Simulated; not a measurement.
The system is ThIr2.

```
CELL_PARAMETERS angstrom
0.00000 3.82100 3.82100
3.82100 0.00000 3.82100
3.82100 3.82100 0.00000
ATOMIC_POSITIONS crystal
Th 0.75000 0.75000 0.75000
Th 0.50000 0.50000 0.50000
Ir 0.12500 0.62500 0.12500
Ir 0.12500 0.12500 0.62500
Ir 0.62500 0.12500 0.12500
Ir 0.12500 0.12500 0.12500
```

Base run:

| Item | Value |
| --- | --- |
| Program | unnamed code |
| Functional | r2SCAN |
| Potentials or basis | built-in PAW |
| Cutoff | 500 eV (not typed: the program's choice for these potentials) |
| k mesh | 5 × 5 × 5 |
| Occupations | fermi-dirac, width 0.05 eV |
| Spin | no spin polarisation |
| Hubbard terms | Ir d U = 5 eV, Th f U = 5 eV |

Its results: band gap on the k mesh none (metal or under the smearing width); pressure 9.8 GPa.

Q: After a change of settings the same cell gave: band gap on the k mesh none (metal or under the smearing width); pressure 11.2 GPa. Which change was it?
A. functional from r2SCAN to LDA; cutoff from 500 eV (not typed: the program's choice for these potentials) to 420 eV (not typed: the program's choice for these potentials); hubbard terms from Ir d U = 5 eV, Th f U = 5 eV to none; hubbard projectors from ortho-atomic (the default) to none
B. hubbard terms from Ir d U = 5 eV, Th f U = 5 eV to Ir d U = 8 eV, Th f U = 8 eV
C. hubbard terms from Ir d U = 5 eV, Th f U = 5 eV to Ir d U = 6 eV, Th f U = 6 eV

A: C.

Caveats: the magnetic or orbital state may not be the lowest; spin-orbit coupling is left out, which moves the levels of the heavy elements; U without spin polarisation on a metal has little footing; the PAW data sets come from PBE, with cores solved anew for the run's functional, which leaves a small shift of forces and pressure; the U is typed as a test and isn't derived for this compound.

Timing: 4 timed runs behind this (inputs of 6 atoms) took 13 to 14 s of wall time each, on 2 threads of Arm Neoverse V1. Among them: LDA band structure, 14 s. Launch command: `dft run input.yaml --threads 2 --pin off --max-ram 5632MiB --backend cpu --events-out ev --progress --plain --runs-dir out`. The hosts were shared with other jobs. The program was a development build.
